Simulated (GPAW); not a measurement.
# Ti3In (Fm-3m) in GPAW: notebook

The runs below take Ti3In through band structure, equation of state, with PBEsol, LDA.

Everything below comes from runs of GPAW 26.7.0. Logs are shortened: lines on timing, memory, paths and dates and some standing lists are left out, and cuts for length are marked. The log counts tension as positive stress, the text compression.

## (1) The crystal as given

The structure is cubic, space group Fm-3m (No. 225). Conventional cell: a = 6.642 Å, b = 6.642 Å, c = 6.642 Å, α = 90.00°, β = 90.00°, γ = 90.00°. In (site symmetry m-3m) is surrounded by 8 Ti at 2.88 Å. Ti (site symmetry -43m) has 4 In at 2.88 Å and 4 Ti at 2.88 Å as nearest neighbours. Around Ti (site symmetry m-3m) lie 8 Ti at 2.88 Å.

The cell comes from a database or a generator and needn't be the stable form of this composition.

## (2) Band structure, PBEsol

File run.py:

```python
from ase import Atoms
from ase.dft.bandgap import bandgap
from ase.io import write
from ase.units import GPa
from gpaw import GPAW, PW, setup_paths

setup_paths.insert(0, '.')

atoms = Atoms(['In', 'Ti', 'Ti', 'Ti'],
              cell=[[0.0, 3.321058, 3.321058],
                    [3.321058, 0.0, 3.321058],
                    [3.321058, 3.321058, 0.0]],
              scaled_positions=[[0.5, 0.5, 0.5],
                                [0.25, 0.25, 0.25],
                                [0.0, 0.0, 0.0],
                                [0.75, 0.75, 0.75]],
              pbc=True)

calc = GPAW(mode=PW(600),
            xc='PBEsol',
            kpts={'size': (7, 7, 7), 'gamma': True},
            occupations={'name': 'fermi-dirac', 'width': 0.05},
            nbands=44,
            convergence={'density': 1e-05, 'energy': 1e-05},
            maxiter=150,
            txt='gpaw.txt')
atoms.calc = calc
energy = atoms.get_potential_energy()
forces = atoms.get_forces()
stress = atoms.get_stress()
calc.write('gs.gpw')
write('result.traj', atoms)
print(f'Energy: {energy:.6f} eV')
print('Forces (eV/A):')
print(forces.round(4))
print('Stress (GPa):', (stress / GPa).round(3))
print('Fermi level:', round(calc.get_fermi_level(), 4), 'eV')
print(f'Gap: {bandgap(calc)[0]:.4f} eV, direct: {bandgap(calc, direct=True)[0]:.4f} eV')

path = atoms.cell.bandpath('GXWKGLUWLK,UX', npoints=80, eps=1e-4)
bs_calc = calc.fixed_density(kpts=path, symmetry='off', nbands=63,
                             convergence={'bands': 'CBM+6.0', 'eigenstates': 1e-6}, txt='bands.txt')
bs = bs_calc.band_structure()
bs.write('bs.json')
print(f'Gap on the path: {bandgap(bs_calc)[0]:.4f} eV')
```

Potentials or basis: PAW data sets generated in the run's folder for this functional, pw.

Command:

```bash
$ gpaw-setup -f PBEsol In Ti
$ OMP_NUM_THREADS=1 python run.py
```

gpaw.txt:

```text
__  _  _
 | _ |_)|_||  |
 |__||  | ||/\| - 26.7.0

Input parameters:
  mode=PW(ecut=600.0),
  convergence={'density': 1e-05, 'energy': 1e-05},
  kpts=MonkhorstPack(size=(7, 7, 7), gamma=True),
  maxiter=150,
  nbands=44,
  occupations=Occupations(name='fermi-dirac', width=0.05),
  xc=XC(name='PBEsol')

Diagonalizing LCAO Hamiltonian
Converting LCAO to pw mode

                       Ti

                  In

            Ti

       Ti

Atoms  # Å, Bohr magnetons
|   | symbol |        x |        y |        z |    initial magnetic moments |
|---|--------|----------|----------|----------|-----------------------------|
| 0 |     In | 3.321058 | 3.321058 | 3.321058 | ( 0.0000,  0.0000,  0.0000) |
| 1 |     Ti | 1.660529 | 1.660529 | 1.660529 | ( 0.0000,  0.0000,  0.0000) |
| 2 |     Ti | 0.000000 | 0.000000 | 0.000000 | ( 0.0000,  0.0000,  0.0000) |
| 3 |     Ti | 4.981587 | 4.981587 | 4.981587 | ( 0.0000,  0.0000,  0.0000) |

Unit cell  # Å
| periodic |        x |        y |        z |  lengths |    angles |
|----------|----------|----------|----------|----------|-----------|
|      yes | 0.000000 | 3.321058 | 3.321058 | 4.696685 | 60.000000 |
|      yes | 3.321058 | 0.000000 | 3.321058 | 4.696685 | 60.000000 |
|      yes | 3.321058 | 3.321058 | 0.000000 | 4.696685 | 60.000000 |

Number of symmetries: 48
Symmetry operations  # r_c * U_cc + t_c -> r_c
|    | kind |            matrix            |
|----|------|------------------------------|
|  0 |  σ   |  1, 0, 0,  1, 0,-1,  1,-1, 0 |
|  1 |  C2  |  1, 0, 0,  1,-1, 0,  1, 0,-1 |
|  2 |  E   |  1, 0, 0,  0, 1, 0,  0, 0, 1 |
|  3 |  σ   |  1, 0, 0,  0, 0, 1,  0, 1, 0 |
|  4 |  C4  |  1, 0,-1,  1, 0, 0,  1,-1, 0 |
|  5 |  S6  |  1, 0,-1,  1,-1, 0,  1, 0, 0 |
|  6 |  σ   |  1, 0,-1,  0, 1,-1,  0, 0,-1 |
|  7 |  C3  |  1, 0,-1,  0, 0,-1,  0, 1,-1 |
|  8 |  S6  |  1,-1, 0,  1, 0, 0,  1, 0,-1 |
|  9 |  C4  |  1,-1, 0,  1, 0,-1,  1, 0, 0 |
| 10 |  C3  |  1,-1, 0,  0,-1, 1,  0,-1, 0 |
| 11 |  σ   |  1,-1, 0,  0,-1, 0,  0,-1, 1 |
| 12 |  σ   |  0, 1, 0,  1, 0, 0,  0, 0, 1 |
| 13 |  C4  |  0, 1, 0,  0, 1,-1, -1, 1, 0 |
| 14 |  C3  |  0, 1, 0,  0, 0, 1,  1, 0, 0 |
| 15 |  S6  |  0, 1, 0, -1, 1, 0,  0, 1,-1 |
| 16 |  C2  |  0, 1,-1,  1, 0,-1,  0, 0,-1 |
| 17 |  σ   |  0, 1,-1,  0, 1, 0, -1, 1, 0 |
| 18 |  S4  |  0, 1,-1,  0, 0,-1,  1, 0,-1 |
| 19 |  C4  |  0, 1,-1, -1, 1, 0,  0, 1, 0 |
| 20 |  C3  |  0, 0, 1,  1, 0, 0,  0, 1, 0 |
| 21 |  σ   |  0, 0, 1,  0, 1, 0,  1, 0, 0 |
| 22 |  S6  |  0, 0, 1,  0,-1, 1, -1, 0, 1 |
| 23 |  C4  |  0, 0, 1, -1, 0, 1,  0,-1, 1 |
| 24 |  S4  |  0, 0,-1,  1, 0,-1,  0, 1,-1 |
| 25 |  C3  |  0, 0,-1,  0, 1,-1,  1, 0,-1 |
| 26 |  C2  |  0, 0,-1,  0,-1, 0, -1, 0, 0 |
| 27 |  S6  |  0, 0,-1, -1, 0, 0,  0,-1, 0 |
| 28 |  S4  |  0,-1, 1,  1,-1, 0,  0,-1, 0 |
| 29 |  C4  |  0,-1, 1,  0, 0, 1, -1, 0, 1 |
| 30 |  C2  |  0,-1, 1,  0,-1, 0,  1,-1, 0 |
| 31 |  σ   |  0,-1, 1, -1, 0, 1,  0, 0, 1 |
| 32 |  C3  |  0,-1, 0,  1,-1, 0,  0,-1, 1 |
| 33 |  S6  |  0,-1, 0,  0, 0,-1, -1, 0, 0 |
| 34 |  S4  |  0,-1, 0,  0,-1, 1,  1,-1, 0 |
| 35 |  C2  |  0,-1, 0, -1, 0, 0,  0, 0,-1 |
| 36 |  C2  | -1, 1, 0,  0, 1, 0,  0, 1,-1 |
| 37 |  S6  | -1, 1, 0,  0, 1,-1,  0, 1, 0 |
| 38 |  S4  | -1, 1, 0, -1, 0, 1, -1, 0, 0 |
| 39 |  C3  | -1, 1, 0, -1, 0, 0, -1, 0, 1 |
[... 74 lines left out ...]
    |   4d | 10.000 |     -18.596 |    1.148 |
    |    s |        |      18.964 |    1.185 |
    |    p |        |      24.691 |    1.244 |
    |    d |        |       8.615 |    1.148 |

    Using partial waves for In as LCAO basis

  Ti:
    name:    Titanium
    Z:       22.0
    valence: 12
    core:    10
    charge:  0.0  # [|e|]
    compensation charges:
      type: gauss
      rc: 0.38  # [Å]
      lmax: 2
    cutoffs:
      filter: 2.23  # [Å]
      core: 1.02  # [Å]
    projectors
    | kind |    occ | energy [eV] | rcut [Å] |
    |------|--------|-------------|----------|
    |   3s |  2.000 |     -62.441 |    1.270 |
    |   4s |  2.000 |      -4.477 |    1.270 |
    |   3p |  6.000 |     -38.776 |    1.058 |
    |   4p |  0.000 |      -1.449 |    1.058 |
    |   3d |  2.000 |      -4.275 |    1.058 |
    |    d |        |      22.937 |    1.058 |

    Using partial waves for Ti as LCAO basis

Reference energy: -229495.852166  # eV

eigensolver:
  PPCG
  Converge bands: occupied
  niter=2

density mixing:
  MSR1-Mixer
  Pratt-step length: 0.05
  Maximum mixing coefficient: 0.75
  Old densities: 10
  SVD Regularization: 0.005
  Good broyden scale: 1.0
  Trust region scale: 1.0
  Backstep threshold: 4.0
  History deletion threshold: 6.0
  Fourier metric: weight=20.0, sigma=0.015

occupation numbers:
  Fermi-Dirac:
    width: 0.0500  # eV

poisson solver:
  ecut: 4800.0  # eV

xc functional:
  name: PBEsol with 2 nearest neighbor stencil

convergence criteria:
- Maximum integral of absolute [dens]ity change: 1e-05 electrons / valence electron
- Maximum [total energy] change in last 3 cyles: 1e-05 eV / valence electron
- Maximum integral of absolute [eigenst]ate change: 4e-08 eV^2 / valence electron
maximum number of iterations: 150

SCF iterations
|iter     | |      energy | eigst |  dens |
|---------|-|-------------|-------|-------|
|iter:   1| |  -25.600716 | +0.03 |       |
|iter:   2| |  -25.475653 | -2.17 | -1.33 |
|iter:   3| |  -25.605719 | -1.23 | -1.35 |
|iter:   4| |  -25.041302 | -1.89 | -1.25 |
|iter:   5| |  -24.924855 | -2.47 | -1.65 |
|iter:   6| |  -24.923924 | -2.85 | -1.99 |
|iter:   7| |  -24.925271 | -3.05 | -2.28 |
|iter:   8| |  -24.924776 | -4.26 | -2.82 |
|iter:   9| |  -24.924792 | -5.27 | -3.52 |
|iter:  10| |  -24.924797c| -6.42 | -4.21 |
|iter:  11| |  -24.924797c| -7.24 | -4.70 |
|iter:  12| |  -24.924797c| -7.69c| -5.17c|

Converged in 12 steps
Energy contributions relative to reference atoms: (reference = -229495.852166)

Energy contributions:
  Kinetic:          18.505143
  Coulomb:         -16.390645
  Zero:              0.153435
  External:          0.000000
  Xc:              -27.158447
  Entropy:          -0.068568
  Spinorbit:         0.000000
  ----------------------------
  Free energy:     -24.959081
  Extrapolated:    -24.924797

dipole moment: (-21.160259, -21.160259, -21.160259)  # |e|*Ang

Fermi level: 8.416
Eigenvalues  # (at kpt = [0.000, 0.000, 0.000])
| band index |      eig [eV] | occ [0-2] |
|------------|---------------|-----------|
|          0 |       -48.118 |     2.000 |
|        ... |               |           |
|         15 |        -5.313 |     2.000 |
|         16 |        -5.313 |     2.000 |
|         17 |         0.495 |     2.000 |
|         18 |         6.709 |     2.000 |
|         19 |         6.709 |     2.000 |
|         20 |         6.709 |     2.000 |
[... 8 lines left out ...]
|         29 |        11.044 |     0.000 |
|         30 |        11.044 |     0.000 |
|        ... |               |           |
|         43 |        16.839 |     0.000 |

No gap
No difference between direct/indirect transitions

Forces  # eV/Ang
|        x |        y |        z |
|----------|----------|----------|
|  0.00000 | -0.00000 |  0.00000 |  # In   0
|  0.00000 |  0.00000 |  0.00000 |  # Ti   1
|  0.00000 | -0.00000 | -0.00000 |  # Ti   2
| -0.00000 |  0.00000 | -0.00000 |  # Ti   3

Stress tensor  # eV/Ang^3
|        x |         y |         z |
|----------|-----------|-----------|
| 0.036607 |  0.000000 |  0.000000 |
| 0.000000 |  0.036607 | -0.000000 |
| 0.000000 | -0.000000 |  0.036607 |

# Writing to gs.gpw (mode='')
```

It took 3.8 min on 1 thread of Arm Neoverse V1, shared host; peak memory 0.5 GiB.

What came out:

```
Free energy             : -24.9591 eV
Pressure                : -5.9 GPa
Band gap along the path : none (metal or under the smearing width)
```

Levels at the corners of the path, in eV from the Fermi level:
```csv
point,band 20,band 21,band 22,band 23,band 24,band 25,band 26,band 27,band 28,band 29
Γ,-1.71,-1.71,-1.26,-1.26,0.03,0.03,0.03,2.25,2.25,2.25
X,-1.77,-1.61,-0.82,-0.82,-0.21,-0.05,-0.05,0.92,0.92,1.24
W,-3.03,-2.19,-0.91,-0.36,-0.36,0.03,0.65,0.65,0.76,1.65
K,-2.89,-1.49,-1.30,-0.44,-0.14,0.10,0.46,0.57,0.87,1.54
Γ,-1.71,-1.71,-1.26,-1.26,0.03,0.03,0.03,2.25,2.25,2.25
L,-1.86,-1.86,-0.47,-0.35,-0.35,0.05,0.05,0.88,1.07,1.07
U,-2.89,-1.49,-1.30,-0.44,-0.14,0.10,0.46,0.57,0.87,1.54
W,-3.03,-2.19,-0.91,-0.36,-0.36,0.03,0.65,0.65,0.76,1.65
L,-1.86,-1.86,-0.47,-0.35,-0.35,0.05,0.05,0.88,1.07,1.07
K,-2.89,-1.49,-1.30,-0.44,-0.14,0.10,0.46,0.57,0.87,1.54
U,-2.89,-1.49,-1.30,-0.44,-0.14,0.10,0.46,0.57,0.87,1.54
X,-1.77,-1.61,-0.82,-0.82,-0.21,-0.05,-0.05,0.92,0.92,1.24
```

Caveat: spin-orbit coupling is left out, which moves the levels of the heavy elements.

## (3) Band structure, LDA

Changes to run.py since step 2:

```diff
@@ -4,5 +4,3 @@
 from ase.units import GPa
-from gpaw import GPAW, PW, setup_paths
-
-setup_paths.insert(0, '.')
+from gpaw import GPAW, PW
 
@@ -19,3 +17,3 @@
 calc = GPAW(mode=PW(600),
-            xc='PBEsol',
+            xc='LDA',
             kpts={'size': (7, 7, 7), 'gamma': True},
```

Potentials or basis: the program's PAW data sets (release 1.2.1) made for this functional, pw.

Command:

```bash
$ OMP_NUM_THREADS=1 python run.py
```

It took 3.7 min on 1 thread of Arm Neoverse V1, shared host; peak memory 0.5 GiB.

It converged, with:

```yaml
Free_energy: -26.0480 eV
Pressure: -9.7 GPa
Band_gap_along_the_path: none (metal or under the smearing width)
```

Levels at the corners of the path, in eV from the Fermi level:
```
point  band 20  band 21  band 22  band 23  band 24  band 25  band 26  band 27  band 28  band 29
    Γ    -1.70    -1.70    -1.25    -1.25     0.04     0.04     0.04     2.23     2.23     2.23
    X    -1.74    -1.58    -0.77    -0.77    -0.21    -0.07    -0.07     0.91     0.91     1.22
    W    -2.98    -2.13    -0.92    -0.35    -0.35     0.01     0.64     0.64     0.77     1.62
    K    -2.83    -1.46    -1.27    -0.44    -0.12     0.09     0.44     0.58     0.86     1.52
    Γ    -1.70    -1.70    -1.25    -1.25     0.04     0.04     0.04     2.23     2.23     2.23
    L    -1.84    -1.84    -0.47    -0.36    -0.36     0.07     0.07     0.88     1.05     1.05
    U    -2.83    -1.46    -1.27    -0.44    -0.12     0.09     0.44     0.58     0.86     1.52
    W    -2.98    -2.13    -0.92    -0.35    -0.35     0.01     0.64     0.64     0.77     1.62
    L    -1.84    -1.84    -0.47    -0.36    -0.36     0.07     0.07     0.88     1.05     1.05
    K    -2.83    -1.46    -1.27    -0.44    -0.12     0.09     0.44     0.58     0.86     1.52
    U    -2.83    -1.46    -1.27    -0.44    -0.12     0.09     0.44     0.58     0.86     1.52
    X    -1.74    -1.58    -0.77    -0.77    -0.21    -0.07    -0.07     0.91     0.91     1.22
```

Caveat: spin-orbit coupling is left out, which moves the levels of the heavy elements.

## (4) Equation of state, LDA

File run.py:

```python
from ase import Atoms
from ase.eos import EquationOfState
from ase.io import Trajectory
from ase.units import GPa
from gpaw import GPAW, PW

atoms = Atoms(['In', 'Ti', 'Ti', 'Ti'],
              cell=[[0.0, 3.321058, 3.321058],
                    [3.321058, 0.0, 3.321058],
                    [3.321058, 3.321058, 0.0]],
              scaled_positions=[[0.5, 0.5, 0.5],
                                [0.25, 0.25, 0.25],
                                [0.0, 0.0, 0.0],
                                [0.75, 0.75, 0.75]],
              pbc=True)

traj = Trajectory('eos.traj', 'w')
volumes, energies = [], []
for x in [0.94, 0.96, 0.98, 1.0, 1.02, 1.04, 1.06]:
    a = atoms.copy()
    a.set_cell(atoms.cell * x**(1 / 3), scale_atoms=True)
    calc = GPAW(mode=PW(600),
                xc='LDA',
                kpts={'size': (7, 7, 7), 'gamma': True},
                occupations={'name': 'fermi-dirac', 'width': 0.05},
                nbands=44,
                convergence={'density': 1e-05, 'energy': 1e-05},
                maxiter=150,
                txt=f'eos-{x:.2f}.txt')
    a.calc = calc
    energies.append(a.get_potential_energy(force_consistent=True))
    volumes.append(a.get_volume())
    p = -a.get_stress()[:3].mean() / GPa
    calc.write(f'eos-{x:.2f}.gpw')
    traj.write(a)
    print(f'{x:.2f} {volumes[-1]:10.4f} A^3 {energies[-1]:14.6f} eV {p:9.3f} GPa', flush=True)

v0, e0, B = EquationOfState(volumes, energies, eos='birchmurnaghan').fit()
print(f'V0 = {v0:.4f} A^3, E0 = {e0:.6f} eV, B0 = {B / GPa:.2f} GPa')
```

Command:

```bash
$ OMP_NUM_THREADS=1 python run.py
```

Run time: 7.1 min. Hardware: 1 thread of Arm Neoverse V1, shared host; peak memory 0.31 GiB.

Results (log left out):

- Equilibrium volume: 16.82 Å³/atom (rough: see the caveat)
- Bulk modulus: 128 GPa (rough)

Energy against volume, from the lowest point:
```tsv
volume (Å³/atom)	energy (meV/atom)
17.216	0.00
17.582	9.16
17.948	23.30
18.315	41.92
18.681	64.59
19.047	90.68
19.414	120.03
```

Caveat: the minimum lies near or beyond the end of the volumes run.

## (5) Overview

| task | level | potentials or basis | band path | band points | pressure (GPa) |
| --- | --- | --- | --- | --- | --- |
| band structure | PBEsol | PAW data sets generated in the run's folder for this functional, pw | GXWKGLUWLK,UX | 80 | -5.9 |
| band structure | LDA | the program's PAW data sets (release 1.2.1) made for this functional, pw | GXWKGLUWLK,UX | 80 | -9.7 |
| equation of state | LDA | the program's PAW data sets (release 1.2.1) made for this functional, pw | - | - | - |

Alike in all rows: no spin polarisation; cell as given; k mesh 7 × 7 × 7; cutoff (eV) 600; smearing fermi-dirac 0.05 eV.

Caveats: spin-orbit coupling is left out, which moves the levels of the heavy elements (some runs); the minimum lies near or beyond the end of the volumes run (some runs).

Absolute energies hang on the potentials; compare differences alone.
